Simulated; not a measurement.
## C on a Hf site in HfSiO4

Computed with a plane-wave PAW code (scalar-relativistic, PAW set soft_2): PBEsol, no spin polarisation, 420 eV cutoff, k-mesh 2×2×2.

The relaxed host crystal (Kohn–Sham gap 5.37 eV):

```
CELL_PARAMETERS angstrom
-3.29101 3.29101 2.98307
3.29101 -3.29101 2.98307
3.29101 3.29101 -2.98307
ATOMIC_POSITIONS crystal
Hf 0.00000 0.00000 0.00000
Hf 0.75000 0.25000 0.50000
Si 0.25000 0.75000 0.50000
Si 0.50000 0.50000 0.00000
O 0.13333 0.31813 0.81521
O 0.06813 0.75292 0.68479
O 0.06813 0.38333 0.31521
O 0.50292 0.31813 0.18479
O 0.68187 0.49708 0.81521
O 0.61667 0.93187 0.68479
O 0.24708 0.93187 0.31521
O 0.68187 0.86667 0.18479
```

Supercell of 36 atoms, rows of the matrix [[1,0,1],[0,1,1],[-2,-2,-1]] times the cell vectors; C on a Hf site at (0.000, 0.000, 0.000) in fractions of the cell above. Atoms are relaxed at the host's cell. The cell loses 1 of its 6 Hf, so this is a heavily doped crystal.

Distances from the C atom (Å), by shell of the perfect crystal:

```csv
shell,perfect crystal,"relaxed, charge 0"
4 O,2.11,2.12
4 O,2.25,2.34
2 Si,2.98,2.96
```

| charge | gap of the cell on the mesh (eV) | carriers |
| --- | --- | --- |
| 0 | 0.00 | in a band of the host or near its edge |

On this mesh the host's own supercell has a gap of 5.38 eV.

At charge 0 a carrier lies in a band of the host or at its edge (levels aligned by the semicore states), so it isn't shown to be bound to the defect (semilocal functionals spread carriers too far and can miss a bound one), and no level is taken from that state.

No formation energy is given, since the neutral cell holds a carrier in a band.

Relaxed cell at charge 0:

```
HfSiO4 C_Hf charge 0
1.0
     0.0000    6.5820    0.0000
     6.5820    0.0000    0.0000
    -3.2910   -3.2910   -8.9492
C Hf Si O
1 5 6 24
Direct
  0.0000 0.0000 0.0000
  0.6669 0.6669 0.3338
  0.3331 0.3331 0.6662
  0.7500 0.2500 0.5000
  0.4167 0.9167 0.8333
  0.0833 0.5833 0.1667
  0.2500 0.7500 0.5000
  0.9165 0.4165 0.8331
  0.5835 0.0835 0.1669
  0.1652 0.1652 0.3303
  0.8348 0.8348 0.6697
  0.5000 0.5000 0.0000
  0.6976 0.8903 0.7807
  0.3774 0.5611 0.1222
  0.0421 0.2270 0.4541
  0.3095 0.9962 0.6190
  0.9793 0.6627 0.9586
  0.6441 0.3288 0.2883
  0.3095 0.6228 0.6190
  0.9793 0.2959 0.9586
  0.6441 0.9595 0.2883
  0.4120 0.2270 0.4541
  0.0831 0.8903 0.7807
  0.7447 0.5611 0.1222
  0.7730 0.5880 0.5459
  0.4389 0.2553 0.8778
  0.1097 0.9169 0.2193
  0.3772 0.6905 0.3810
  0.0405 0.3559 0.7117
  0.7041 0.0207 0.0414
  0.0038 0.6905 0.3810
  0.6712 0.3559 0.7117
  0.3373 0.0207 0.0414
  0.1097 0.3024 0.2193
  0.7730 0.9579 0.5459
  0.4389 0.6226 0.8778
```

Caveats: semilocal functionals make gaps too small, which shifts levels too; small supercell, so energies and levels can be off by tenths of an eV; the atoms kept the symmetry of the start, so a distorted state could lie lower; C is far smaller than the atom it replaces and is held at the site's centre by symmetry, which is probably a saddle, so distances and energy may not be the defect's.

Run times: 4 of the runs behind this (inputs of 12 to 36 atoms) took 4.2 to 26 s of wall time each, on 8 threads of Arm Neoverse V2. For example: PBEsol single point (36 atoms), 4.2 s; PBEsol cell relaxation (12 atoms), 20 s; PBEsol relaxation (36 atoms), 26 s. Launch command: `dft run input.yaml --threads 8 --pin off --max-ram 16384MiB --backend cpu --events-out ev --progress --plain --runs-dir out`. This isn't a like-for-like benchmark. The machines were shared, so the times are rough. The program was a development build.
